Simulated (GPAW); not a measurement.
A run of GPAW 26.7.0 is set up as follows.

run.py

```python
from ase.filters import FrechetCellFilter
from ase.io import read, write
from ase.optimize import FIRE
from gpaw import GPAW, PW, setup_paths

setup_paths.insert(0, '.')

atoms = read('SiC.xyz')

calc = GPAW(mode=PW(800),
            xc='PBEsol',
            kpts={'size': (10, 10, 10), 'gamma': True},
            occupations={'name': 'fermi-dirac', 'width': 0.05},
            nbands=11,
            convergence={'density': 1e-05, 'forces': 0.0001},
            maxiter=150,
            txt='gpaw.txt')
atoms.calc = calc
opt = FIRE(FrechetCellFilter(atoms), trajectory='relax.traj', logfile='-')
done = opt.run(fmax=0.05, steps=40)
calc.write('gs.gpw')
write('result.traj', atoms)
print('Converged:', done)
print('Cell:', atoms.cell.cellpar().round(4))
print('Volume:', round(atoms.get_volume(), 4))
print(atoms.get_scaled_positions().round(5))
```

File SiC.xyz:

```xyz
2
Lattice="0.0000000000 2.1790000000 2.1790000000 2.1790000000 0.0000000000 2.1790000000 2.1790000000 2.1790000000 0.0000000000" Properties=species:S:1:pos:R:3 pbc="T T T"
Si     0.0000000000      0.0000000000      0.0000000000
C      3.2685000000      3.2685000000      3.2685000000
```

Potentials or basis: PAW data sets generated in the run's folder for this functional, pw.

The run is started by

```sh
$ gpaw-setup -f PBEsol C Si
$ OMP_NUM_THREADS=1 python run.py
```

Q: Estimate the band gap on the k mesh.

A: 1.24 eV, indirect (least direct gap 4.45 eV).

Q: Predict the relaxed cell.

A: a = 3.084 Å, b = 3.084 Å, c = 3.084 Å, α = 60.00°, β = 60.00°, γ = 60.00°.

Q: Estimate the space group after relaxing (to 0.05 Å).

A: F-43m (No. 216).

Q: Estimate the relaxed volume.

A: 10.37 Å³/atom.

The path:
```tsv
step	energy change (eV)	largest force (eV/Å)	pressure (GPa)	volume (Å³)
1	0.0000	0.0000	0.99	20.69
2	-0.0002	0.0000	0.78	20.71
3	-0.0003	0.0000	0.39	20.75
```

Caveat: the real-space grid changes only in steps as the cell moves. A k mesh can miss the band edges.

Run time: the PBEsol cell relaxation behind this (2 atoms in its input) took 35 s of wall time on one thread of Arm Neoverse V1. The host was shared with other jobs.
